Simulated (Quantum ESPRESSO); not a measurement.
# AgCl (Fm-3m): a volume series of phonon spectra, part 3 of 8

Wanted: mode Grüneisen parameters of AgCl and a free-energy fit over volumes.

Measurements to reproduce:
- volume expansion coefficient 98.7 1e-6/K near room temperature (given in “Descriptors for thermal expansion in solids”, 2017, arXiv:1701.03966)
- heat capacity C_P per formula unit 53 J/mol/K near room temperature (given in “High-Throughput Prediction of Finite-Temperature Properties using the Quasi-Harmonic Approximation”, 2016, arXiv:1603.06924)

Quantum ESPRESSO 7.5; DFT LDA, scalar-relativistic, plane waves, GBRV ultrasoft pseudopotentials.

So far. Step 2 (A first coarse run): The start is under -4.5 GPa at this level and looks like an insulator or semiconductor on this mesh. Step 3 (Finding the static equilibrium): After the last step pw.x solved the final cell once more on a basis chosen for it, which moves the energy without moving the atoms.

The database entry behind the starting cell differs from later determinations by our own check (an axis about 1.4 % short against later determinations), so it need not match the best structure at ambient conditions.

**4. Ground state at this cell**

A tight ground state at this cell gives the energy of this member; its pressure is the stress at this cutoff, which can carry an offset from the finite basis.

scf.in reads:

```
&control
   calculation = 'scf'
   prefix = 'x'
   outdir = './tmp'
   pseudo_dir = './pseudo'
   tprnfor = .true.
   tstress = .true.
/
&system
   ibrav = 0
   nat = 2
   ntyp = 2
   ecutwfc = 40.0
   ecutrho = 240.0
   occupations = 'fixed'
   nbnd = 15
/
&electrons
   conv_thr = 1.0d-12
   mixing_beta = 0.7
   electron_maxstep = 100
/
ATOMIC_SPECIES
 Ag    107.8682  Ag.upf
 Cl     35.4500  Cl.upf
CELL_PARAMETERS angstrom
     0.000000000    2.668235679    2.668235679
     2.668235679    0.000000000    2.668235679
     2.668235679    2.668235679    0.000000000
ATOMIC_POSITIONS crystal
 Ag     0.000000000   0.000000000   0.000000000
 Cl     0.500000000   0.500000000   0.500000000
K_POINTS automatic
 8 8 8 0 0 0
```

Launch:

```bash
OMP_NUM_THREADS=1 mpirun -n 8 pw.x -nk 8 -in scf.in > scf.out
```

What it wrote:

```text
[banner, memory and clock lines left out]
Program PWSCF v.7.5

     Message from routine setup:
     using ibrav=0 with symmetry is DISCOURAGED, use correct ibrav instead

     G-vector sticks info

     bravais-lattice index     =            0
     lattice parameter (alat)  =       7.1308  a.u.
     unit-cell volume          =     256.3889 (a.u.)^3
     number of atoms/cell      =            2
     number of atomic types    =            2
     number of electrons       =        26.00
     number of Kohn-Sham states=           15
     kinetic-energy cutoff     =      40.0000  Ry
     charge density cutoff     =     240.0000  Ry
     scf convergence threshold =      1.0E-12
     mixing beta               =       0.7000
     number of iterations used =            8  plain     mixing
     Exchange-correlation=  SLA  PZ   NOGX NOGC
                           (   1   1   0   0   0   0   0)

     celldm(1)=   7.130797  celldm(2)=   0.000000  celldm(3)=   0.000000
     celldm(4)=   0.000000  celldm(5)=   0.000000  celldm(6)=   0.000000

     crystal axes: (cart. coord. in units of alat)
               a(1) = (   0.000000   0.707107   0.707107 )
               a(2) = (   0.707107   0.000000   0.707107 )
               a(3) = (   0.707107   0.707107   0.000000 )

     reciprocal axes: (cart. coord. in units 2 pi/alat)
               b(1) = ( -0.707107  0.707107  0.707107 )
               b(2) = (  0.707107 -0.707107  0.707107 )
               b(3) = (  0.707107  0.707107 -0.707107 )

     PseudoPot. # 1 for Ag read from file:
     ./pseudo/Ag.upf
     Pseudo is Ultrasoft + core correction, Zval = 19.0
     Using radial grid of  887 points,  6 beta functions with:
                l(1) =   0
                l(2) =   0
                l(3) =   1
                l(4) =   1
                l(5) =   2
                l(6) =   2
     Q(r) pseudized with  6 coefficients,  rinner =    1.300   1.300   1.300
                                                       1.300   1.300

     PseudoPot. # 2 for Cl read from file:
     ./pseudo/Cl.upf
     Pseudo is Ultrasoft + core correction, Zval =  7.0
     Using radial grid of  909 points,  6 beta functions with:
                l(1) =   0
                l(2) =   0
                l(3) =   1
                l(4) =   1
                l(5) =   2
                l(6) =   2
     Q(r) pseudized with  8 coefficients,  rinner =    1.300   1.300   1.300
                                                       1.300   1.300

     atomic species   valence    mass     pseudopotential
     Ag               19.00   107.86820     Ag( 1.00)
     Cl                7.00    35.45000     Cl( 1.00)

     48 Sym. Ops., with inversion, found

   Cartesian axes

     site n.     atom                  positions (alat units)
         1        Ag     tau(   1) = (   0.0000000   0.0000000   0.0000000  )
         2        Cl     tau(   2) = (   0.7071068   0.7071068   0.7071068  )

     number of k points=    29
                       cart. coord. in units 2pi/alat
        k(    1) = (   0.0000000   0.0000000   0.0000000), wk =   0.0039062
        k(    2) = (   0.0883883   0.0883883  -0.0883883), wk =   0.0312500
        k(    3) = (   0.1767767   0.1767767  -0.1767767), wk =   0.0312500
        k(    4) = (   0.2651650   0.2651650  -0.2651650), wk =   0.0312500
        k(    5) = (  -0.3535534  -0.3535534   0.3535534), wk =   0.0156250
        k(    6) = (   0.1767767   0.0000000   0.0000000), wk =   0.0234375
        k(    7) = (   0.2651650   0.0883883  -0.0883883), wk =   0.0937500
        k(    8) = (   0.3535534   0.1767767  -0.1767767), wk =   0.0937500
        k(    9) = (  -0.2651650  -0.4419417   0.4419417), wk =   0.0937500
        k(   10) = (  -0.1767767  -0.3535534   0.3535534), wk =   0.0937500
        k(   11) = (  -0.0883883  -0.2651650   0.2651650), wk =   0.0937500
        k(   12) = (   0.0000000  -0.1767767   0.1767767), wk =   0.0468750
        k(   13) = (   0.3535534   0.0000000   0.0000000), wk =   0.0234375
        k(   14) = (   0.4419417   0.0883883  -0.0883883), wk =   0.0937500
        k(   15) = (  -0.1767767  -0.5303301   0.5303301), wk =   0.0937500
        k(   16) = (  -0.0883883  -0.4419417   0.4419417), wk =   0.0937500
[...]
k(   22) = (   0.3535534   0.1767767   0.0000000), wk =   0.0937500
        k(   23) = (  -0.2651650  -0.4419417   0.6187184), wk =   0.1875000
        k(   24) = (  -0.1767767  -0.3535534   0.5303301), wk =   0.0937500
        k(   25) = (  -0.1767767  -0.5303301   0.7071068), wk =   0.0937500
        k(   26) = (  -0.0883883  -0.4419417   0.6187184), wk =   0.1875000
        k(   27) = (   0.0000000  -0.3535534   0.5303301), wk =   0.0937500
        k(   28) = (  -0.7071068   0.1767767  -0.0000000), wk =   0.0468750
        k(   29) = (  -0.7071068   0.3535534   0.0000000), wk =   0.0234375

     Dense  grid:    16145 G-vectors     FFT dimensions: (  36,  36,  36)

     Smooth grid:     8801 G-vectors     FFT dimensions: (  30,  30,  30)

     Initial potential from superposition of free atoms

     starting charge      25.5000, renormalised to      26.0000

     negative rho (up, down):  1.515E-02 0.000E+00
     Starting wfcs are   17 randomized atomic wfcs

     per-process dynamical memory:    22.3 Mb

     Self-consistent Calculation

     iteration #  1     ecut=    40.00 Ry     beta= 0.70
     Davidson diagonalization with overlap
     ethr =  1.00E-02,  avg # of iterations =  3.4

     negative rho (up, down):  1.502E-02 0.000E+00

     total energy              =    -328.67435784 Ry
     estimated scf accuracy    <       0.67060639 Ry

     iteration #  2     ecut=    40.00 Ry     beta= 0.70
     Davidson diagonalization with overlap
     ethr =  2.58E-03,  avg # of iterations =  2.2

     negative rho (up, down):  1.444E-02 0.000E+00

     total energy              =    -328.91764402 Ry
     estimated scf accuracy    <       0.76004689 Ry

     iteration #  3     ecut=    40.00 Ry     beta= 0.70
     Davidson diagonalization with overlap
     ethr =  2.58E-03,  avg # of iterations =  2.1

     negative rho (up, down):  1.439E-02 0.000E+00

     total energy              =    -329.04504376 Ry
     estimated scf accuracy    <       0.00794234 Ry

     iteration #  4     ecut=    40.00 Ry     beta= 0.70
     Davidson diagonalization with overlap
     ethr =  3.05E-05,  avg # of iterations =  3.3

     negative rho (up, down):  1.432E-02 0.000E+00

     total energy              =    -329.04740628 Ry
     estimated scf accuracy    <       0.00009455 Ry

     iteration #  5     ecut=    40.00 Ry     beta= 0.70
     Davidson diagonalization with overlap
[...]
Davidson diagonalization with overlap
     ethr =  1.33E-08,  avg # of iterations =  2.0

     negative rho (up, down):  1.426E-02 0.000E+00

     total energy              =    -329.04747882 Ry
     estimated scf accuracy    <          9.7E-09 Ry

     iteration #  8     ecut=    40.00 Ry     beta= 0.70
     Davidson diagonalization with overlap
     ethr =  3.73E-11,  avg # of iterations =  4.3

     negative rho (up, down):  1.426E-02 0.000E+00

     total energy              =    -329.04747883 Ry
     estimated scf accuracy    <       0.00000002 Ry

     iteration #  9     ecut=    40.00 Ry     beta= 0.70
     Davidson diagonalization with overlap
     ethr =  3.73E-11,  avg # of iterations =  2.2

     negative rho (up, down):  1.426E-02 0.000E+00

     total energy              =    -329.04747883 Ry
     estimated scf accuracy    <          4.5E-10 Ry

     iteration # 10     ecut=    40.00 Ry     beta= 0.70
     Davidson diagonalization with overlap
     ethr =  1.74E-12,  avg # of iterations =  2.7

     negative rho (up, down):  1.426E-02 0.000E+00

     total energy              =    -329.04747883 Ry
     estimated scf accuracy    <          1.9E-12 Ry

     iteration # 11     ecut=    40.00 Ry     beta= 0.70
     Davidson diagonalization with overlap
     ethr =  1.00E-13,  avg # of iterations =  2.8

     negative rho (up, down):  1.426E-02 0.000E+00

     End of self-consistent calculation

          k = 0.0000 0.0000 0.0000 (  1067 PWs)   bands (ev):

   -80.1298 -43.7223 -43.7223 -43.7223  -6.0011   6.8537   6.8537   6.8537
     6.9002   6.9002   7.1142   7.1142   7.1142  10.5345  20.4127

          k = 0.0884 0.0884-0.0884 (  1085 PWs)   bands (ev):

   -80.1298 -43.7235 -43.7227 -43.7227  -5.9157   6.0634   6.1323   6.1323
     6.9270   6.9270   7.2457   7.9735   7.9735  11.3491  19.0263

          k = 0.1768 0.1768-0.1768 (  1089 PWs)   bands (ev):

   -80.1297 -43.7255 -43.7231 -43.7231  -5.6976   4.8349   5.4577   5.4577
     7.0988   7.0988   7.4242   8.9014   8.9014  12.7453  17.4351

          k = 0.2652 0.2652-0.2652 (  1101 PWs)   bands (ev):

   -80.1297 -43.7280 -43.7235 -43.7235  -5.4598   3.8928   5.0293   5.0293
     7.2803   7.2803   7.6382   9.6244   9.6244  13.5048  16.8002

          k =-0.3536-0.3536 0.3536 (  1104 PWs)   bands (ev):

   -80.1297 -43.7286 -43.7238 -43.7238  -5.3542   3.5418   4.8827   4.8827
     7.3585   7.3585   7.7454   9.9112   9.9112  13.5288  16.8921

          k = 0.1768 0.0000 0.0000 (  1082 PWs)   bands (ev):

   -80.1298 -43.7236 -43.7228 -43.7228  -5.8906   5.4997   6.4628   6.4628
     6.7847   6.9366   7.5215   7.5215   7.9649  11.6963  19.6974

          k = 0.2652 0.0884-0.0884 (  1097 PWs)   bands (ev):

   -80.1298 -43.7250 -43.7235 -43.7234  -5.7256   4.8165   5.8034   5.8971
     6.8791   7.1178   7.5212   8.0882   8.6948  12.8948  17.6059

          k = 0.3536 0.1768-0.1768 (  1094 PWs)   bands (ev):

   -80.1297 -43.7269 -43.7238 -43.7237  -5.5031   4.1698   5.1289   5.3250
     7.0773   7.3104   7.6210   8.8557   9.3502  13.8788  16.1344

          k =-0.2652-0.4419 0.4419 (  1101 PWs)   bands (ev):

   -80.1296 -43.7283 -43.7242 -43.7238  -5.3553   3.7507   4.8902   4.9900
     7.2734   7.3772   7.7071   9.4545   9.5342  14.1747  15.6162

          k =-0.1768-0.3536 0.3536 (  1095 PWs)   bands (ev):

   -80.1296 -43.7280 -43.7242 -43.7236  -5.3857   3.8214   4.9269   5.0393
     7.2897   7.3305   7.6886   9.0375   9.8608  14.1900  15.8927

          k =-0.0884-0.2652 0.2652 (  1094 PWs)   bands (ev):

   -80.1297 -43.7262 -43.7240 -43.7234  -5.5719   4.3759   5.1298   5.5164
     7.1157   7.2328   7.5990   8.3551   9.6116  13.6359  16.8120

          k = 0.0000-0.1768 0.1768 (  1087 PWs)   bands (ev):

   -80.1298 -43.7246 -43.7232 -43.7229  -5.7892   5.2095   5.5615   6.1024
     6.9658   7.0862   7.6104   7.6562   8.8801  12.3596  18.5637

          k = 0.3536 0.0000 0.0000 (  1094 PWs)   bands (ev):

   -80.1297 -43.7254 -43.7239 -43.7239  -5.6419   4.5045   6.1820   6.1820
     6.6206   7.0255   7.7630   7.7630   8.2487  13.3767  16.9871

          k = 0.4419 0.0884-0.0884 (  1087 PWs)   bands (ev):

   -80.1297 -43.7265 -43.7242 -43.7242  -5.4904   4.3070   5.6288   5.7805
     6.7769   7.2948   7.6689   8.0150   8.5881  13.3835  16.7049

          k =-0.1768-0.5303 0.5303 (  1096 PWs)   bands (ev):

   -80.1296 -43.7276 -43.7250 -43.7243  -5.3569   4.2507   5.0073   5.3060
     7.0366   7.4219   7.6509   8.6337   8.6777  13.6363  16.1993

          k =-0.0884-0.4419 0.4419 (  1102 PWs)   bands (ev):

   -80.1296 -43.7276 -43.7256 -43.7242  -5.3250   4.1244   4.9720   5.0267
     7.2678   7.3515   7.6825   8.2721   9.4086  14.4248  15.7429

          k = 0.0000-0.3536 0.3536 (  1097 PWs)   bands (ev):

[...]
k = 0.5303-0.0000 0.0000 (  1090 PWs)   bands (ev):

[...]
k =-0.0884-0.6187 0.6187 (  1098 PWs)   bands (ev):

[...]
k = 0.0000-0.5303 0.5303 (  1101 PWs)   bands (ev):

[...]
k =-0.7071 0.0000 0.0000 (  1106 PWs)   bands (ev):

[...]
k = 0.3536 0.1768 0.0000 (  1090 PWs)   bands (ev):

   -80.1297 -43.7260 -43.7241 -43.7236  -5.5666   4.3872   5.3661   5.7504
     6.9808   7.2507   7.7809   7.8056   9.1932  13.8061  16.5002

          k =-0.2652-0.4419 0.6187 (  1090 PWs)   bands (ev):

   -80.1296 -43.7272 -43.7248 -43.7238  -5.3989   4.1187   5.0186   5.2867
     7.1445   7.3675   7.6829   8.2889   9.4189  14.4485  15.6441

          k =-0.1768-0.3536 0.5303 (  1108 PWs)   bands (ev):

   -80.1296 -43.7279 -43.7252 -43.7243  -5.3266   4.0301   4.9385   5.0180
     7.2710   7.3569   7.6663   8.6878   9.2626  14.8119  15.1701

          k =-0.1768-0.5303 0.7071 (  1084 PWs)   bands (ev):

   -80.1296 -43.7271 -43.7249 -43.7244  -5.3865   4.3747   5.3503   5.5890
     6.9808   7.3780   7.6743   7.7592   8.6052  13.1579  17.1529

          k =-0.0884-0.4419 0.6187 (  1097 PWs)   bands (ev):

   -80.1296 -43.7273 -43.7259 -43.7246  -5.3155   4.5563   4.9609   5.2350
     7.1706   7.4229   7.6078   7.9648   8.5585  13.7123  16.7545

          k = 0.0000-0.3536 0.5303 (  1100 PWs)   bands (ev):

   -80.1296 -43.7271 -43.7262 -43.7244  -5.3206   4.3343   5.0315   5.0770
     7.3173   7.3245   7.7192   7.8643   9.0429  14.4257  16.0908

          k =-0.7071 0.1768-0.0000 (  1094 PWs)   bands (ev):

   -80.1296 -43.7278 -43.7252 -43.7250  -5.3277   4.7121   5.3265   5.5536
     7.0251   7.5182   7.5205   7.5415   8.0598  12.6449  17.4061

          k =-0.7071 0.3536 0.0000 (  1084 PWs)   bands (ev):

   -80.1296 -43.7263 -43.7263 -43.7249  -5.2986   4.8273   5.0117   5.0117
     7.4569   7.4569   7.5185   7.5589   8.3475  14.0398  17.5712

     highest occupied, lowest unoccupied level (ev):     9.9112   10.5345

!    total energy              =    -329.04747883 Ry
     estimated scf accuracy    <          2.0E-14 Ry

     The total energy is the sum of the following terms:
     one-electron contribution =    -172.15921571 Ry
     hartree contribution      =      96.36496558 Ry
     xc contribution           =     -38.10433734 Ry
     ewald contribution        =    -215.14889136 Ry

     convergence has been achieved in  11 iterations

     negative rho (up, down):  1.426E-02 0.000E+00

     Forces acting on atoms (cartesian axes, Ry/au):

     atom    1 type  1   force =     0.00000000    0.00000000    0.00000000
     atom    2 type  2   force =     0.00000000    0.00000000    0.00000000

     Total force =     0.000000     Total SCF correction =     0.000000

     Computing stress (Cartesian axis) and pressure

     negative rho (up, down):  1.426E-02 0.000E+00
          total   stress  (Ry/bohr**3)                   (kbar)     P=       -0.08
  -0.00000054   0.00000000  -0.00000000           -0.08        0.00       -0.00
  -0.00000000  -0.00000054   0.00000000           -0.00       -0.08        0.00
   0.00000000  -0.00000000  -0.00000054            0.00       -0.00       -0.08

     XML data file, charge density, pseudopotentials, collected wavefunctions
```

It took 2.7 s on 8 MPI ranks of Arm Neoverse V2, shared host.

On a basis chosen for the relaxed cell the pressure is -0.008 GPa, small enough for phonons.

[end of part 3 of 8]

[Logs are printed without paths, hosts, clocks, repeated set-up lines and the standing remarks that a program may print on its own settings, such as how far it seeks lower states.]

[Hosts, paths, dates, database ids (printed as entryN), source tags and the programs' standing remarks are cut or masked in the printed files.]

[A step with changed settings may run another functional than the one named; its input shows which.]

[Of the runs on displaced cells, only some may be shown.]
